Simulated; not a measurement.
# EuZn2As2 (P-3m1): a series of runs, part 2 of 2

Earlier steps stand in the parts before.

## Step 5: Relaxation of cell and atoms, LDA, collinear spin, ferromagnetic start

Input file input.yaml:

```yaml
crystal:
  lattice:
    - [4.2070070711, 0.0, 0.0]
    - [-2.1035035355, 3.6433749974, 0.0]
    - [0.0, 0.0, 7.0875974526]
  atoms:
    - { symbol: Eu, position: [0.0, 0.0, 0.0], spin: 7.0 }
    - { symbol: As, position: [0.3333333333, 0.6666666667, 0.26694687] }
    - { symbol: As, position: [0.6666666667, 0.3333333333, 0.73305313] }
    - { symbol: Zn, position: [0.3333333333, 0.6666666667, 0.63249327] }
    - { symbol: Zn, position: [0.6666666667, 0.3333333333, 0.36750673] }
hamiltonian:
  xc: lda
  pseudopotentials: { kind: paw }
magnetization:
  spin_polarized: true
kpoints:
  mp_grid: { grid: [7, 7, 4] }
scf:
  occupations: { method: fermi_dirac, width: 0.05 }
output:
  forces: true
  stress: true
relax:
  f_tol: 0.01
  max_steps: 40
  cell: { stress_tol: 0.05 }
```

Potentials or basis: built-in PAW.

Command:

```
dft run input.yaml --threads 2 --pin off --max-ram 5632MiB --backend cpu --events-out ev --progress --plain --runs-dir out
```

The program printed:

```text
Warning: RAYON_NUM_THREADS=2 ignored (pool sized by the plan → 2); use --threads N
Engine: dft, x86_64-unknown-linux-gnu
Pseudopotentials: kind: paw
Pseudopotential: Eu, paw, valence charge 17, recommended cutoff 420 eV (normal), Eu.paw
Pseudopotential: As, paw, valence charge 15, recommended cutoff 420 eV (normal), As.paw
Pseudopotential: Zn, paw, valence charge 12, recommended cutoff 420 eV (normal), Zn.paw
Functional definition: SPW92
  exchange = slater_x
  correlation = pw_c
Crystal: 5 atoms, lattice volume = 108.637 Å³
Basis set: ecut = 420 eV, 2081 PW (Γ)
Bands: 47, of which v1, the nominal top of the filled ones, is band 36 counted from 1 (35 counted from 0)
Symmetry: 12 space group operations
Space group: P-3m1 (ITA 164), of the structure as read, at distance tolerance 4.8e-5 Å
Magnetic group: BNS 164.85 (UNI 1315), of the structure as read, at distance tolerance 4.8e-5 Å
k-points: 28 of 196
Non-local potential: Eu, projectors of the file, l = 0: 3, l = 1: 2, l = 2: 2, l = 3: 3
Non-local potential: As, projectors of the file, l = 0: 2, l = 1: 2, l = 2: 3, l = 3: 1
Non-local potential: Zn, projectors of the file, l = 0: 2, l = 1: 2, l = 2: 3, l = 3: 1
PAW form: soft (Blöchl's): semilocal exchange-correlation on the pseudo side does not see the compensation charge
PAW frozen core: Eu, regenerated for the run's functional, and the local potential with it (the file was generated under x = pbe(κ = 0.804, μ = 0.2195149727645171), c = pbe(β = 0.06672455060314922))
PAW frozen core: As, regenerated for the run's functional, and the local potential with it (the file was generated under x = pbe(κ = 0.804, μ = 0.2195149727645171), c = pbe(β = 0.06672455060314922))
PAW frozen core: Zn, regenerated for the run's functional, and the local potential with it (the file was generated under x = pbe(κ = 0.804, μ = 0.2195149727645171), c = pbe(β = 0.06672455060314922))
PAW one-centre angular grid: Eu, 590 points (default); XC on 64 Gauss nodes
PAW one-centre angular grid: As, 590 points (default); XC on 64 Gauss nodes
PAW one-centre angular grid: Zn, 590 points (default); XC on 64 Gauss nodes
Initial density: superposition of atomic densities (chi_scale 0.1, normalization cell)
[... 120 lines left out ...]
Entropy (-TS):   -0.018037 eV (-3.607 meV/atom)
Fermi energy:    11.747920 eV
--- Per-component energies (eV) ---
  E_band       = -322.510455
  E_kinetic    = 832.750125
  E_local      = -8441.085195  (includes V_loc(G=0)·N_el)
  E_nonlocal   = 373.210076
  E_hartree    = 3975.076949
  E_xc         = -610.711254
  E_vxc        = -476.501251  (∫ρ·V_xc dr)
  E_paw        = -13203.207465  (= ΣΔE_a)
  E_vpaw       = -561.037388  (= ΣTr[D̂ρ^β])
  E_aug_tail   = -0.000708  (compensation charges beyond the density's cutoff)
  E_ewald      = -7543.431382
  E_core_change = 8.399631  (= ΣΔE_core)
  E_smearing   = -0.018037  (= −TS)
  E_closure    = -0.000000  (closes the sum)
  Σ components = -24609.017261   (vs F -24609.017261, Δ=0.00e0)
--- Forces (eV/Å), atoms counted from 1 ---
  atom   1  Eu     0.00000000     0.00000000     0.00000000
  atom   2  As    -0.00000000     0.00000000     0.00037680
  atom   3  As     0.00000000     0.00000000    -0.00037680
  atom   4  Zn    -0.00000000     0.00000000     0.00025478
  atom   5  Zn     0.00000000    -0.00000000    -0.00025478
  max |Σ_I F_I| component: 1.73e-17 eV/Å
--- Stress (GPa, compression-positive) ---
       -0.005077       0.000000       0.000000
        0.000000      -0.005077      -0.000000
        0.000000      -0.000000      -0.049284
  P = ⅓ Tr σ = -0.0198 GPa (-0.198 kbar)
--- Relaxed structure (5 steps of the walk, 5 accepted, 1 SCFs on fresh bases) ---
  F+E_penalty+E_count = -24609.01726105 eV   max|allowed force component| = 3.768e-4 eV/Å   (the final SCF, on the basis selected at the relaxed cell)
  cell:  # Å, volume = 100.1756 Å³
    - [4.1292270312218005, -2.833386952281908e-11, -1.908940899936914e-17]
    - [-2.0646135155863625, 3.576015507045645, 9.54470449968457e-18]
    - [-3.2160166196619745e-17, 2.2067703002960523e-28, 6.784124921432929]
  atoms:
    - { symbol: Eu, position: [3.962832405171984e-34, 5.568041196742021e-34, 3.623098814076001e-34] }
    - { symbol: As, position: [0.33333333333333337, 0.6666666666666666, 0.26235907174971074] }
    - { symbol: As, position: [0.6666666666666666, 0.33333333333333326, 0.7376409282502892] }
    - { symbol: Zn, position: [0.33333333333333337, 0.6666666666666666, 0.6372104266872606] }
    - { symbol: Zn, position: [0.6666666666666666, 0.33333333333333326, 0.3627895733127393] }
```

Run time: 61 s. Hardware: 2 threads of Intel Xeon Platinum 8488C (Sapphire Rapids), shared host; peak memory 0.63 GiB.

What came out:

```yaml
Free_energy: -24609.0173 eV
Relaxed_volume: 20.04 Å³/atom
Relaxed_cell: a = 4.129 Å, b = 4.129 Å, c = 6.784 Å, α = 90.00°, β = 90.00°, γ = 120.00°
Space_group_after_relaxing_to_0.05_Å: P-3m1 (No. 164)
Energy_gained_by_relaxing: 29.0 meV/atom
Ionic_steps: 6
Pressure_after_relaxing: 0.0 GPa
Net_moment: 6.95 μB per cell
Absolute_moment: 7.06 μB per cell
Site_moments: Eu +6.69; As -0.02; Zn +0.00 μB
```

Step by step:
| step | energy change (eV) | largest force (eV/Å) | volume (Å³) |
| --- | --- | --- | --- |
| 1 | 0.0000 | 0.0503 | 108.64 |
| 2 | -0.1333 | 0.3179 | 99.11 |
| 3 | -0.1468 | 0.0666 | 100.29 |
| 4 | -0.1479 | 0.0268 | 100.22 |
| 5 | -0.1481 | 0.0011 | 100.18 |
| 6 | -0.1451 | 0.0004 | 100.18 |

Final structure:
```
CELL_PARAMETERS angstrom
4.12923 0.00000 0.00000
-2.06461 3.57602 0.00000
0.00000 0.00000 6.78412
ATOMIC_POSITIONS crystal
Eu 0.00000 0.00000 0.00000
As 0.33333 0.66667 0.26236
As 0.66667 0.33333 0.73764
Zn 0.33333 0.66667 0.63721
Zn 0.66667 0.33333 0.36279
```

Caveat: the plane-wave basis is chosen anew once the cell has moved, so the energies of steps on either side of that aren't comparable; a cell with one magnetic atom can't hold antiferromagnetic order, which such compounds often take; without U or exact exchange the f levels are misplaced, which can close gaps and shift moments and volumes; the PAW data sets come from PBE, with cores solved anew for the run's functional, which leaves a small shift of forces and pressure. The state reached can hang on the start; a lower one may exist.

## Step 6: Summary

| level | pressure (GPa) | moment (μB) | relaxed volume (Å³/atom) |
| --- | --- | --- | --- |
| PBE+D4 | 0.0 | 6.96 | 21.14 |
| PBEsol+D3(BJ) | 0.0 | 6.97 | 19.86 |
| PBEsol+D4 | 0.0 | 6.96 | 20.32 |
| LDA | 0.0 | 6.95 | 20.04 |

Alike in all rows: task relaxation of cell and atoms; potentials or basis built-in PAW; spin collinear, ferromagnetic start; cell relaxed; k mesh 7 × 7 × 4; cutoff (eV) 420; smearing fermi-dirac 0.05 eV.

Caveats: the plane-wave basis is chosen anew once the cell has moved, so the energies of steps on either side of that aren't comparable; a cell with one magnetic atom can't hold antiferromagnetic order, which such compounds often take; without U or exact exchange the f levels are misplaced, which can close gaps and shift moments and volumes; the PAW data sets come from PBE, with cores solved anew for the run's functional, which leaves a small shift of forces and pressure (some runs); pairwise dispersion overbinds metals, which lowers pressure and volume (some runs).

Total energies depend on the potentials used, so only differences within one code and one set of settings carry meaning.
